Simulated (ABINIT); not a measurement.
# BeSe (F-43m) in ABINIT: equation of state

How stiff is BeSe in PBE, and what volume does it want? The cell is scaled to several volumes.

Everything below comes from runs of ABINIT 10.8.3 (patched build). Logs are shortened: lines on timing, memory, paths and dates and some standing lists are left out, and cuts for length are marked. The log counts tension as positive stress, the text compression.

## 1. The crystal as given

Symmetry: F-43m, No. 216, cubic system. The conventional cell has a = 5.070 Å, b = 5.070 Å, c = 5.070 Å, α = 90.00°, β = 90.00°, γ = 90.00°. Se (site symmetry -43m) is surrounded by 4 Be at 2.20 Å. Be (site symmetry -43m) is surrounded by 4 Se at 2.20 Å.

## 2. Equation of state, PBE

File run.abi:

```
# Datasets: one volume each
ndtset 7
getwfk -1
scalecart1 3*0.9795861087
scalecart2 3*0.9864848297
scalecart3 3*0.9932883884
scalecart4 3*1.0000000000
scalecart5 3*1.0066227096
scalecart6 3*1.0131594038
scalecart7 3*1.0196128224

# Pseudopotentials
pp_dirpath "./"
pseudos "Se.GGA_PBE-JTH.xml, Be.GGA_PBE-JTH.xml"

# Structure
acell 3*1.0
rprim
     0.0000000000     4.7904557259     4.7904557259
     4.7904557259     0.0000000000     4.7904557259
     4.7904557259     4.7904557259     0.0000000000
ntypat 2
znucl 34 4
natom 2
typat 1 2
xred
     0.7500000000     0.7500000000     0.7500000000
     0.0000000000     0.0000000000     0.0000000000

# Plane-wave basis
ecut 19.0
pawecutdg 38.0
pawxcdev 0

# k points
kptopt 1
ngkpt 9 9 9
nshiftk 1
shiftk 0.0 0.0 0.0

# Exchange and correlation
ixc 11

# Bands and occupations
nband 9
occopt 3
tsmear 0.05 eV

# SCF cycle
nstep 100
tolvrs 1.0e-9

# Output
iomode 3
prtwf 1
prtden 0
prteig 0
prtebands 0
enunit 1
```

Potentials or basis: JTH PAW PBE v2.0.

On the command line:

```sh
$ abinit run.abi > log 2>&1
```

run.abo:

```text
.Version 10.8.3 of ABINIT
 DATASET    1 : space group F-4 3 m (#216); Bravais cF (face-center cubic)
================================================================================
 Values of the parameters that define the memory need for DATASET  1.
     intxc =       0    ionmov =       0      iscf =      17    lmnmax =       8
     lnmax =       4     mgfft =      30  mpssoang =       2    mqgrid =    3001
     natom =       2  nloc_mem =       2    nspden =       1   nspinor =       1
    nsppol =       1      nsym =      24    n1xccc =       1    ntypat =       2
    occopt =       3   xclevel =       2
       mpw =         836          nfft =       27000          nkpt =          35
 PAW method is used; the additional fine FFT grid is defined by:
   mgfftf=        40    nfftf =     64000
================================================================================
================================================================================
[... 71 lines left out ...]
 DATASET    7 : space group F-4 3 m (#216); Bravais cF (face-center cubic)
================================================================================
 Values of the parameters that define the memory need for DATASET  7.
     intxc =       0    ionmov =       0      iscf =      17    lmnmax =       8
     lnmax =       4     mgfft =      30  mpssoang =       2    mqgrid =    3001
     natom =       2  nloc_mem =       2    nspden =       1   nspinor =       1
    nsppol =       1      nsym =      24    n1xccc =       1    ntypat =       2
    occopt =       3   xclevel =       2
       mpw =         944          nfft =       27000          nkpt =          35
 PAW method is used; the additional fine FFT grid is defined by:
   mgfftf=        40    nfftf =     64000
================================================================================
================================================================================

--------------------------------------------------------------------------------
------------- Echo of variables that govern the present computation ------------
--------------------------------------------------------------------------------
 -outvars: echo values of preprocessed input variables --------
            acell      1.0000000000E+00  1.0000000000E+00  1.0000000000E+00 Bohr
              amu      7.89600000E+01  9.01218200E+00
             ecut      1.90000000E+01 Hartree
           enunit           1
           getwfk          -1
              ixc          11
           jdtset        1    2    3    4    5    6    7
         kptrlatt        9    0    0      0    9    0      0    0    9
          kptrlen1     5.97278602E+01
          kptrlen2     6.01484928E+01
          kptrlen3     6.05633231E+01
          kptrlen4     6.09725471E+01
          kptrlen5     6.13763506E+01
          kptrlen6     6.17749095E+01
          kptrlen7     6.21683909E+01
            natom           2
            nband           9
           ndtset           7
            ngfft          30      30      30
          ngfftdg          40      40      40
[... 121 lines left out ...]

--- Pseudopotential description ------------------------------------------------
- pspini: atom type   1  psp file is ./Se.GGA_PBE-JTH.xml
 Pseudopotential format is: paw10
 basis_size (lnmax)=  4 (lmn_size=  8), orbitals=   0   0   1   1
 Spheres core radius: rc_sph= 2.21132333
 Shapefunction is BESSEL type: shapef(r,l)=aa(1,l)*jl(q(1,l)*r)+aa(2,l)*jl(q(2,l)*r)
 Radius for shape functions =  2.00656599
 Compensation charge density is not taken into account in XC energy/potential

- pspini: atom type   2  psp file is ./Be.GGA_PBE-JTH.xml
 Pseudopotential format is: paw10
 basis_size (lnmax)=  4 (lmn_size=  8), orbitals=   0   0   1   1
 Spheres core radius: rc_sph= 1.60727588
 Shapefunction is SIN type: shapef(r)=[sin(pi*r/rshp)/(pi*r/rshp)]**2
 Radius for shape functions =  1.40108027
 Compensation charge density is not taken into account in XC energy/potential

   3.52033561E+02                                ecore*ucvol(ha*bohr**3)
--------------------------------------------------------------------------------

================================================================================

--- !BeginCycle
iteration_state: {dtset: 1, }
solver: {iscf: 17, nstep: 100, nline: 4, wfoptalg: 10, }
tolerances: {tolvrs: 1.00E-09, }
...
[... 1242 lines left out ...]
-Cartesian components of stress tensor (GPa)         [Pressure=  3.3573E-01 GPa]
- sigma(1 1)= -3.35725967E-01  sigma(3 2)=  0.00000000E+00
- sigma(2 2)= -3.35725967E-01  sigma(3 1)=  0.00000000E+00
- sigma(3 3)= -3.35725967E-01  sigma(2 1)=  0.00000000E+00

== END DATASET(S) ==============================================================
================================================================================

 -outvars: echo values of variables after computation  --------
            acell      1.0000000000E+00  1.0000000000E+00  1.0000000000E+00 Bohr
           etotal1    -2.4401157767E+01
           etotal2    -2.4402767404E+01
           etotal3    -2.4404033853E+01
           etotal4    -2.4404987638E+01
           etotal5    -2.4405655639E+01
           etotal6    -2.4406065915E+01
           etotal7    -2.4406235193E+01
            fcart1    -0.0000000000E+00 -0.0000000000E+00 -0.0000000000E+00
                      -0.0000000000E+00 -0.0000000000E+00 -0.0000000000E+00
            fcart2    -7.1223269626E-30 -3.5865459486E-47  7.1223269626E-30
                       7.1223269626E-30  3.5865459486E-47 -7.1223269626E-30
            fcart3    -0.0000000000E+00 -0.0000000000E+00 -0.0000000000E+00
                      -0.0000000000E+00 -0.0000000000E+00 -0.0000000000E+00
            fcart4     8.7825843759E-31 -2.6347753128E-30  4.3912921880E-30
                      -8.7825843759E-31  2.6347753128E-30 -4.3912921880E-30
            fcart5     1.7449605085E-30 -8.7248025424E-31  1.7449605085E-30
                      -1.7449605085E-30  8.7248025424E-31 -1.7449605085E-30
[... 38 lines left out ...]
                       0.0000000000E+00  0.0000000000E+00  0.0000000000E+00
           xangst1     3.7248761758E+00  3.7248761758E+00  3.7248761758E+00
                       0.0000000000E+00  0.0000000000E+00  0.0000000000E+00
           xangst2     3.7511085624E+00  3.7511085624E+00  3.7511085624E+00
                       0.0000000000E+00  0.0000000000E+00  0.0000000000E+00
           xangst3     3.7769790943E+00  3.7769790943E+00  3.7769790943E+00
                       0.0000000000E+00  0.0000000000E+00  0.0000000000E+00
           xangst4     3.8024999974E+00  3.8024999974E+00  3.8024999974E+00
                       0.0000000000E+00  0.0000000000E+00  0.0000000000E+00
           xangst5     3.8276828506E+00  3.8276828506E+00  3.8276828506E+00
                       0.0000000000E+00  0.0000000000E+00  0.0000000000E+00
           xangst6     3.8525386303E+00  3.8525386303E+00  3.8525386303E+00
                       0.0000000000E+00  0.0000000000E+00  0.0000000000E+00
           xangst7     3.8770777545E+00  3.8770777545E+00  3.8770777545E+00
                       0.0000000000E+00  0.0000000000E+00  0.0000000000E+00
             xred      7.5000000000E-01  7.5000000000E-01  7.5000000000E-01
                       0.0000000000E+00  0.0000000000E+00  0.0000000000E+00
 Calculation completed.
```

Wall time 54 s (1 thread of Arm Neoverse V2, shared host); peak memory 0.13 GiB.

What came out:

- Equilibrium volume: 17.36 Å³/atom (rough: see the caveat)
- Bulk modulus: 76 GPa (rough)

Energy against volume, from the lowest point:
| volume (Å³/atom) | energy (meV/atom) |
| --- | --- |
| 15.313 | 69.08 |
| 15.639 | 47.18 |
| 15.965 | 29.95 |
| 16.290 | 16.97 |
| 16.616 | 7.89 |
| 16.942 | 2.30 |
| 17.268 | 0.00 |

Caveat: pressures at fixed basis lie under the slope of the energies; the minimum lies near or beyond the end of the volumes run.
